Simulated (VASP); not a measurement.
# ZrO2 (Fm-3m) in VASP: settings compared, part 2 of 2

VASP 6.6.1. Earlier steps stand in the parts before.

## Step 3: Relaxation of cell and atoms, PBE

File INCAR:

```
PREC = Accurate
ENCUT = 600
EDIFF = 1E-6
ISMEAR = 0
SIGMA = 0.02
LREAL = False
LASPH = True
NELM = 100
ALGO = Normal
ISIF = 3
LWAVE = False
LCHARG = False
GGA = PE
IBRION = 2
NSW = 40
EDIFFG = -0.02
```

File KPOINTS:

```
regular mesh
0
Gamma
  8 8 8
```

File POSCAR:

```
ZrO2
1.0
    0.0000000000      2.5350000000      2.5350000000
    2.5350000000      0.0000000000      2.5350000000
    2.5350000000      2.5350000000      0.0000000000
Zr O
1 2
Direct
    0.0000000000      0.0000000000      0.0000000000
    0.2500000000      0.2500000000      0.2500000000
    0.7500000000      0.7500000000      0.7500000000
```

Potentials or basis: VASP PAW PBE potentials, release 64 (Zr_sv, O).

The run is started by

```sh
$ cat potpaw_PBE.64/Zr_sv/POTCAR potpaw_PBE.64/O/POTCAR > POTCAR
$ mpirun -np 1 vasp_std > vasp.out
```

OUTCAR:

```text
PREC = Accurate
   ENCUT = 600
   EDIFF = 1E-6
   ISMEAR = 0
   LREAL = False
   LASPH = True
   NELM = 100
   ISIF = 3
   GGA = PE
   IBRION = 2
   NSW = 40
   EDIFFG = -0.02

 ion  position               nearest neighbor table
   1  0.000  0.000  0.000-   3 2.20   3 2.20   3 2.20   2 2.20   3 2.20   2 2.20   2 2.20   2 2.20

   2  0.250  0.250  0.250-   1 2.20   1 2.20   1 2.20   1 2.20
   3  0.750  0.750  0.750-   1 2.20   1 2.20   1 2.20   1 2.20

  LATTYP: Found a face centered cubic cell.
 ALAT       =     5.0700000000

  Lattice vectors:

 A1 = (   0.0000000000,   2.5350000000,   2.5350000000)
 A2 = (   2.5350000000,   0.0000000000,   2.5350000000)
 A3 = (   2.5350000000,   2.5350000000,   0.0000000000)

Analysis of symmetry for initial positions (statically):
=====================================================================
 Subroutine PRICEL returns:
 Original cell was already a primitive cell.

 Routine SETGRP: Setting up the symmetry group for a
 face centered cubic supercell.

 Subroutine GETGRP returns: Found 48 space group operations
 (whereof 48 operations were pure point group operations)
 out of a pool of 48 trial point group operations.

The static configuration has the point symmetry O_h .

Analysis of symmetry for dynamics (positions and initial velocities):
=====================================================================
 Subroutine PRICEL returns:
 Original cell was already a primitive cell.

 Routine SETGRP: Setting up the symmetry group for a
 face centered cubic supercell.

 Subroutine GETGRP returns: Found 48 space group operations
 (whereof 48 operations were pure point group operations)
 out of a pool of 48 trial point group operations.

The dynamic configuration has the point symmetry O_h .

 Subroutine INISYM returns: Found 48 space group operations
 (whereof 48 operations are pure point group operations),
 and found     1 'primitive' translations

----------------------------------------------------------------------------------------

                                     Primitive cell

  volume of cell :      32.5810

  direct lattice vectors                    reciprocal lattice vectors
     0.000000000  2.535000000  2.535000000    -0.197238659  0.197238659  0.197238659
     2.535000000  0.000000000  2.535000000     0.197238659 -0.197238659  0.197238659
     2.535000000  2.535000000  0.000000000     0.197238659  0.197238659 -0.197238659

  length of vectors
     3.585031381  3.585031381  3.585031381     0.341627378  0.341627378  0.341627378

  position of ions in fractional coordinates (direct lattice)
     0.000000000  0.000000000  0.000000000
     0.250000000  0.250000000  0.250000000
     0.750000000  0.750000000  0.750000000

  ion indices of the primitive-cell ions
   primitive index   ion index
                 1           1
                 2           2
                 3           3

----------------------------------------------------------------------------------------

 KPOINTS: regular mesh

[... 50 lines left out ...]
   number of dos      NEDOS =    301   number of ions     NIONS =      3
   total plane-waves  NPLWV =  27000
   dimension x,y,z NGX =    30 NGY =   30 NGZ =   30
   dimension x,y,z NGXF=    60 NGYF=   60 NGZF=   60
   ions per type =               1   2
   NGX,Y,Z   is equivalent  to a cutoff of  13.91, 13.91, 13.91 a.u.
   NGXF,Y,Z  is equivalent  to a cutoff of  27.82, 27.82, 27.82 a.u.
 SYSTEM =  unknown system
   PREC   = accura    normal or accurate (medium, high low for compatibility)
   ISTART =      0    job   : 0-new  1-cont  2-samecut
   ICHARG =      2    charge: 1-file 2-atom 10-const
   ISPIN  =      1    spin polarized calculation?
   LNONCOLLINEAR =      F non collinear calculations
   LSORBIT =      F    spin-orbit coupling
   LASPH  =      T    aspherical Exc in radial PAW
   ENCUT  =  600.0 eV  44.10 Ry    6.64 a.u.   7.16  7.16  7.16*2*pi/ulx,y,z
   NELM   =    100;   NELMIN=  2; NELMDL= -5     # of ELM steps
   EDIFF  = 0.1E-05   stopping-criterion for ELM
   LREAL  =      F    real-space projection
   EDIFFG = -.2E-01   stopping-criterion for IOM
   NSW    =     40    number of steps for IOM
   IBRION =      2    ionic relax: 0-MD 1-quasi-New 2-CG
   NFREE  =      1    steps in history (QN), initial steepest desc. (CG)
   ISIF   =      3    stress and relaxation
   ISYM   =      2    0-nonsym 1-usesym 2-fastsym
   POTIM  = 0.5000    time-step for ionic-motion
   TEBEG  =    0.0;   TEEND  =   0.0 temperature during run
   PSTRESS=    0.0 pullay stress
   NELECT =      24.0000    total number of electrons
   NUPDOWN=      -1.0000    fix difference up-down
   EMIN   =  10.00;   EMAX   =-10.00  energy-range for DOS
   EFERMI =   0.00;   METHOD = LEGACY
   ISMEAR =     0;   SIGMA  =   0.02  broadening in eV -4-tet -1-fermi 0-gaus
   EFERMI_NEDOS =   21; number of points for ismear=-14 and -15
   IALGO  =     38    algorithm
   IMIX   =      4    mixing-type and parameters
     AMIX     =   0.40;   BMIX     =  1.00
     AMIX_MAG =   1.60;   BMIX_MAG =  1.00
  volume/ion in A,a.u.               =      10.86        73.29
  Fermi-wavevector in a.u.,A,eV,Ry     =   1.478509  2.793977 29.742181  2.185989
  Thomas-Fermi vector in A             =   2.592781
   LORBIT       =      0    0 simple, 1 ext, 2 COOP (PROOUT), +10 PAW based schemes
   GGA     = PE    functional components
   LHFCALC =     F    Hartree Fock is set to
   AEXX    =    0.0000 exact exchange contribution
   IVDW    =     0    specifies the selected vdW correction
   LEPSILON=     F    determine dielectric tensor
   LRPA    =     F    only Hartree local field effects (RPA)
 conjugate gradient relaxation of ions
 non-spin polarized calculation
 Gauss-broadening in eV      SIGMA  =   0.02
  energy-cutoff  :      600.00
  volume of cell :       32.58
 maximum number of plane-waves:      1106
 NGX is ok and might be reduce to    30
   NGX = 15   NGY = 15   NGZ = 15

--------------------------------------- Ionic step        1  -------------------------------------------

 number of electron      23.9999997 magnetization

 Free energy of the ion-electron system (eV)
  ---------------------------------------------------
  ext. energy  EPLUGINS =         0.00000000
  ---------------------------------------------------
  free energy    TOTEN  =       -28.55177285 eV

  energy without entropy =      -28.55177285  energy(sigma->0) =      -28.55177285

------------------------ aborting loop because EDIFF is reached ----------------------------------------

  FORCE on cell =-STRESS in cart. coord.  units (eV):
  Direction    XX          YY          ZZ          XY          YZ          ZX
  --------------------------------------------------------------------------------------
  -------------------------------------------------------------------------------------
  Total        1.3869665      1.3869665      1.3869665     -0.0000000      0.0000000      0.0000000
  in kB       68.2044429     68.2044429     68.2044429     -0.0000000      0.0000000      0.0000000
  external PRESSURE =      68.2044429 kB  Pullay stress =       0.0000000 kB
[... 61 lines left out ...]
--------------------------------------- Ionic step        3  -------------------------------------------

 number of electron      23.9999994 magnetization

 Free energy of the ion-electron system (eV)
  ---------------------------------------------------
  ext. energy  EPLUGINS =         0.00000000
  ---------------------------------------------------
  free energy    TOTEN  =       -28.57071427 eV

  energy without entropy =      -28.57071427  energy(sigma->0) =      -28.57071427

 E-fermi :   7.1532     XC(G=0): -11.6970

 val. band max:        7.0422523920   @ k =   0.5000   0.5000   0.0000
 cond. band min:      10.3521011497   @ k =   0.0000   0.0000   0.0000
 fundamental gap:      3.3098487577
 Fermi energy:         7.1532379358

 k-point     1 :       0.0000    0.0000    0.0000
  band No.  band energies     occupation
      1     -41.1210      2.00000
      2     -18.9390      2.00000
      3     -18.9390      2.00000
      4     -18.9390      2.00000
      5     -11.0773      2.00000
      6      -8.5791      2.00000
[... 433 lines left out ...]
      3     -19.1943      2.00000
      4     -19.0412      2.00000
      5      -9.7581      2.00000
      6      -9.1765      2.00000
[... 8 lines left out ...]
     15      13.0461      0.00000
     16      14.2279      0.00000

 [... further k-points ...]

------------------------ aborting loop because EDIFF is reached ----------------------------------------

  FORCE on cell =-STRESS in cart. coord.  units (eV):
  Direction    XX          YY          ZZ          XY          YZ          ZX
  --------------------------------------------------------------------------------------
  -------------------------------------------------------------------------------------
  Total       -0.0130484     -0.0130484     -0.0130484     -0.0000000      0.0000000      0.0000000
  in kB       -0.6240871     -0.6240871     -0.6240871     -0.0000000      0.0000000      0.0000000
  external PRESSURE =      -0.6240871 kB  Pullay stress =       0.0000000 kB
[... 18 lines left out ...]
  FREE ENERGIE OF THE ION-ELECTRON SYSTEM (eV)
  ---------------------------------------------------
  free  energy   TOTEN  =       -28.5707142663 eV

  energy  without entropy=      -28.5707142663  energy(sigma->0) =      -28.57071427

 reached required accuracy - stopping structural energy minimisation
```

OSZICAR:

```text
N       E                     dE             d eps       ncg     rms          rms(c)
DAV:   1     0.211081849398E+03    0.21108E+03   -0.15868E+04   928   0.172E+03
DAV:   2    -0.255407738265E+02   -0.23662E+03   -0.23160E+03  1192   0.409E+02
[... 28 lines left out ...]
DAV:   4    -0.285677779044E+02   -0.81333E-03   -0.14437E-02  1480   0.892E-01    0.413E-01
DAV:   5    -0.285698251853E+02   -0.20473E-02   -0.16874E-03  1520   0.247E-01    0.180E-01
DAV:   6    -0.285707004138E+02   -0.87523E-03   -0.14079E-03  1488   0.225E-01    0.257E-02
DAV:   7    -0.285707090307E+02   -0.86169E-05   -0.28352E-05   992   0.470E-02    0.123E-02
DAV:   8    -0.285707144127E+02   -0.53820E-05   -0.73058E-06  1216   0.228E-02    0.272E-03
DAV:   9    -0.285707142663E+02    0.14636E-06   -0.22555E-07   472   0.432E-03
   3 F= -.28570714E+02 E0= -.28570714E+02  d E =-.189414E-01
```

Run time: 25 s. Hardware: 1 thread of Intel Xeon 6975P-C (Granite Rapids), shared host; peak memory 0.18 GiB.

What came out:

```
Free energy                            : -28.5707 eV
Relaxed volume                         : 11.17 Å³/atom
Relaxed cell                           : a = 3.618 Å, b = 3.618 Å, c = 3.618 Å, α = 60.00°, β = 60.00°, γ = 60.00°
Space group after relaxing (to 0.05 Å) : Fm-3m (No. 225)
Energy gained by relaxing              : 6.3 meV/atom
Ionic steps                            : 3
Pressure after relaxing                : -0.1 GPa
Band gap on the k mesh                 : 3.31 eV, indirect (least direct gap 3.74 eV)
```

Step by step:
```
step  energy change (eV)  largest force (eV/Å)  pressure (GPa)  volume (Å³)
   1              0.0000                0.0000            6.82        32.58
   2              0.0169                0.0000           -8.40        34.81
   3             -0.0189                0.0000           -0.06        33.50
```

Final structure:
```yaml
crystal:
  lattice:
    - [0.00000, 2.55857, 2.55857]
    - [2.55857, 0.00000, 2.55857]
    - [2.55857, 2.55857, 0.00000]
  atoms:
    - { symbol: Zr, position: [0.00000, 0.00000, 0.00000] }
    - { symbol: O, position: [0.25000, 0.25000, 0.25000] }
    - { symbol: O, position: [0.75000, 0.75000, 0.75000] }
```

A k mesh can miss the band edges. PBE gaps usually lie below the measured ones, often by a third to a half.
